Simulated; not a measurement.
Input for the program (plane-wave DFT, PAW):

```yaml
crystal:
  lattice:
    - [5.7438001657, 0.0, 0.0]
    - [0.0, 6.4136175134, 0.0]
    - [0.0, 0.0, 3.0116298297]
  atoms:
    - { symbol: Sb, position: [0.1788491094, 0.3570216149, 0.0] }
    - { symbol: Sb, position: [0.8211508906, 0.6429783851, 0.0] }
    - { symbol: Sb, position: [0.6788491094, 0.1429783851, 0.5] }
    - { symbol: Sb, position: [0.3211508906, 0.8570216149, 0.5] }
    - { symbol: Ru, position: [0.0, 0.0, 0.0] }
    - { symbol: Ru, position: [0.5, 0.5, 0.5] }
basis:
  ecutwfc: 420
kpoints:
  mp_grid: { grid: [6, 6, 12] }
hamiltonian:
  xc: pbesol
scf:
  occupations: { method: gaussian, width: 0.1 }
output:
  forces: true
  stress: true
  eigenvalues: true
relax:
  adjacent_minimum: "off"
  f_tol: 0.01
  max_steps: 30
  cell: { stress_tol: 0.1, fix: [volume] }
```

Command:
```bash
dft run input.yaml --threads 2 --pin off --max-ram 5120MiB --backend cpu --events-out ev --progress --plain --runs-dir out
```

These are results of DFT PBEsol, scalar-relativistic, plane waves, PAW, not measurements.

Abridged output (final results; tables in files aren't shown):

```
SCF 5 converged in 7 iterations: F = -37265.949497 eV  dr2 = 5.25e-15
SCF converged after 7 iterations
Free energy (F): -37265.949497 eV
Harris-Foulkes:  -37265.949497 eV  (|F-HF|=7.28e-12)
Internal energy: -37265.948296 eV  (E = F + TS)
E sigma→0 (E₀):  -37265.948896 eV
Entropy (-TS):   -0.001201 eV (-0.200 meV/atom)
Fermi energy:    17.186198 eV
--- Per-component energies (eV) ---
  E_band       = -530.998375
  E_kinetic    = 1891.203142
  E_local      = -8333.517509  (includes V_loc(G=0)·N_el)
  E_nonlocal   = 2160.722059
  E_hartree    = 3536.353763
  E_xc         = -941.575801
  E_vxc        = -880.959724  (∫ρ·V_xc dr)
  E_paw        = -24810.053237  (= ΣΔE_a)
  E_vpaw       = -2441.153467  (= ΣTr[D̂ρ^β])
  E_aug_tail   = -0.000401  (compensation charges beyond the density's cutoff)
  E_ewald      = -10770.914332
  E_core_change = 1.834020  (= ΣΔE_core)
  E_smearing   = -0.001201  (= −TS)
--- Forces (eV/Å), atoms counted from 1 ---
  atom   1  Sb    -0.00085512    -0.00248020     0.00000000
  atom   2  Sb     0.00085512     0.00248020     0.00000000
  atom   3  Sb    -0.00085512     0.00248020     0.00000000
  atom   4  Sb     0.00085512    -0.00248020     0.00000000
  atom   5  Ru     0.00000000     0.00000000     0.00000000
  atom   6  Ru     0.00000000     0.00000000     0.00000000
--- Stress (GPa, compression-positive) ---
       22.485435       0.000000       0.000000
        0.000000      22.458269       0.000000
        0.000000       0.000000      22.486868
  P = ⅓ Tr σ = 22.4769 GPa (224.769 kbar)
--- Band table (eV; the first three rows and the last of 112) ---
  k-point 0: bands = ["-55.0143", "-55.0138", "-25.2552", "-25.2533", "-25.0803", "-25.0784", "-25.0064", "-25.0035", "-11.8545", "-11.8444", "-11.7440", "-11.7414", "-11.6598", "-11.6411", "-11.6363", "-11.6182", "-11.6081", "-11.5858", "-11.5821", "-11.5718", "-11.5611", "-11.5551", "-11.5440", "-11.5376", "-11.5216", "-11.4873", "-11.4607", "-11.4412", "3.5930", "5.9611", "7.0996", "7.6174", "10.5026", "11.2434", "12.6494", "13.2737", "13.5130", "13.8194", "14.1679", "14.7870", "15.3264", "15.3771", "15.6404", "16.2523", "16.4268", "16.4443", "19.1973", "20.2585", "20.9122", "21.5653", "22.8623", "22.9164", "23.1469", "25.2002", "25.6013", "25.7169"]
  k-point 1: bands = ["-55.0133", "-55.0128", "-25.2538", "-25.2520", "-25.0938", "-25.0920", "-25.0050", "-25.0022", "-11.8415", "-11.8316", "-11.7281", "-11.7257", "-11.6662", "-11.6442", "-11.6355", "-11.6142", "-11.6109", "-11.5904", "-11.5816", "-11.5726", "-11.5650", "-11.5607", "-11.5504", "-11.5417", "-11.5200", "-11.4868", "-11.4597", "-11.4416", "3.7156", "6.0716", "7.1894", "7.6920", "10.6337", "11.3750", "12.7668", "13.1807", "13.6105", "13.7389", "14.1722", "14.8301", "15.4101", "15.4319", "15.6366", "16.2478", "16.2648", "16.3374", "19.1127", "19.4262", "20.9581", "21.6006", "21.7787", "23.1320", "23.4994", "23.8099", "24.1726", "26.3792"]
  k-point 2: bands = ["-55.0105", "-55.0100", "-25.2499", "-25.2483", "-25.1306", "-25.1289", "-25.0013", "-24.9988", "-11.8076", "-11.7985", "-11.6847", "-11.6827", "-11.6822", "-11.6613", "-11.6227", "-11.6182", "-11.6028", "-11.6010", "-11.5841", "-11.5765", "-11.5758", "-11.5732", "-11.5676", "-11.5517", "-11.5158", "-11.4857", "-11.4574", "-11.4426", "4.0814", "6.3986", "7.4551", "7.9111", "11.0072", "11.7663", "12.9326", "13.0583", "13.5388", "13.9196", "14.0338", "14.9209", "15.5497", "15.5760", "15.5902", "15.8866", "16.0967", "16.2056", "17.8663", "19.1950", "19.7961", "20.7325", "22.2046", "22.3466", "22.4943", "23.5889", "23.7236", "24.9128"]
  k-point 111: bands = ["-54.9990", "-54.9990", "-25.2789", "-25.2789", "-25.2334", "-25.2334", "-24.9855", "-24.9855", "-11.7313", "-11.7313", "-11.7043", "-11.7043", "-11.6707", "-11.6707", "-11.6280", "-11.6280", "-11.6171", "-11.6171", "-11.5698", "-11.5698", "-11.5163", "-11.5163", "-11.5124", "-11.5124", "-11.4876", "-11.4876", "-11.4477", "-11.4477", "7.6444", "7.6444", "9.5557", "9.5557", "10.8879", "10.8879", "11.3843", "11.3843", "13.6721", "13.6721", "13.9124", "13.9124", "15.0438", "15.0438", "15.2180", "15.2180", "17.2117", "17.2117", "18.0549", "18.0549", "19.6199", "19.6199", "21.1819", "21.1819", "22.1148", "22.1148", "22.9214", "22.9214"]
--- Relaxed structure (4 steps of the walk, 3 accepted, 1 SCFs on fresh bases) ---
  F+E_penalty+E_count = -37265.94949655 eV   max|allowed force component| = 2.480e-3 eV/Å   (the final SCF, on the basis selected at the relaxed cell)
  cell:  # Å, volume = 110.9440 Å³
    - [5.75490611, 0.0, 0.0]
    - [0.0, 6.42380866, 0.0]
    - [0.0, 0.0, 3.00104929]
  atoms:
    - { symbol: Sb, position: [0.17771509, 0.35681902, 0.0] }
    - { symbol: Sb, position: [0.82228490, 0.64318097, 0.0] }
    - { symbol: Sb, position: [0.67771509, 0.14318097, 0.5] }
    - { symbol: Sb, position: [0.32228490, 0.85681902, 0.5] }
    - { symbol: Ru, position: [0.0, 0.0, 0.0] }
    - { symbol: Ru, position: [0.49999999, 0.49999999, 0.5] }
```

The relaxation met its thresholds.

Time: 92 s on 2 threads of Intel(R) Xeon(R) Platinum 8259CL CPU @ 2.50GHz (Skylake/Cascade Lake) (shared host), peak memory 0.83 GiB.